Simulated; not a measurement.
## Ti3AlC2: how the free axis answers a strain

Ti3AlC2, P6_3/mmc, a = 3.050 Å, c = 18.503 Å. The structure is a COD entry; whether it is the stable form wasn't checked. The program: PBEsol, PAW, 420 eV, Γ-centred 12×12×2 mesh on 12 atoms, Gaussian smearing 0.10 eV; no spin polarisation. Series: biaxial strain in the a-b plane, c and atoms relaxed; x is the strain in per cent. y is the change of c in per cent of 18.503 Å.

```
x (%) y (%)
 -2.0      ?
 -1.0   0.48
  0.0   0.00
  1.0  -0.47
  2.0  -0.95
```

Problem. Fit y = c1 x + c2 x² to the other rows, say what c1 measures, and predict the missing y.

Solution. Least squares on the rows shown. y = −0.4768 x + 0.001364 x². With no stress along c, c1 = −2C13/C33 = -0.477. At x = -2.0 the fit asked for gives 0.96 %. The run gave 0.97 %, so the fit is 0.01 % too low, a small miss on the scale of the series. The form still works here, 33 % of the fitted range beyond its end.

Timing: 5 of the runs behind this (inputs of 12 atoms) took 7.3 to 73 s of wall time each (median 45 s), on 2 threads of Arm Neoverse V2 or Intel Xeon Platinum 8375C (Ice Lake). The hosts were shared, and the program was a development build.
